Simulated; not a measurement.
# Two states of Ba2FeWO6

```
Ba W O Fe
1.0
     0.00000    4.07560    4.07560
     4.07560    0.00000    4.07560
     4.07560    4.07560    0.00000
Ba W O Fe
2 1 6 1
Direct
  0.25000 0.25000 0.25000
  0.75000 0.75000 0.75000
  0.00000 0.00000 0.00000
  0.76820 0.23180 0.23180
  0.23180 0.76820 0.23180
  0.23180 0.76820 0.76820
  0.76820 0.23180 0.76820
  0.23180 0.23180 0.76820
  0.76820 0.76820 0.23180
  0.50000 0.50000 0.50000
```

Method: PBE, with U_eff = 2.95 eV on Fe d (all-electron-ortho-atomic projectors); PAW, plane waves to 420 eV, 5×5×5 Γ-centred mesh, fermi-dirac occupations (width 0.1 eV), atoms fixed.

State A: Fe10 down (collinear spin). State B: no moments (no spin polarisation).

Task: Which state is lower, and how do they differ?

Result: State A is lower by 161.1 meV an atom at zero smearing.

| state | free energy (meV/atom) | largest moment in a small sphere (μB) | net moment (μB/cell) | gap on mesh (eV) | pressure (GPa) | largest force (eV/Å) |
| --- | --- | --- | --- | --- | --- | --- |
| A | 0.0 | 3.48 | 4.00 | 1.32 | 8.4 | 1.91 |
| B | 161.1 | 0.00 | 0.00 | 2.30 | 2.9 | 2.44 |

Origin: a database entry at a rescaled volume. Caveats: the state breaks the symmetry of the cell; no spin-orbit coupling, which can shift this gap by tenths of an eV; atoms or cell far from equilibrium; gaps of Fe, Co and Ni magnets come out low on these datasets; an odd or shifted mesh can miss the band edges, so this level's true gap may be smaller; forces this large suggest misplaced atoms in the database entry.

Of two timed runs behind this (inputs of 10 atoms), the shorter took 30 s of wall time and the longer 2.1 min, on 2 threads (processor not recorded). The program was a development build.
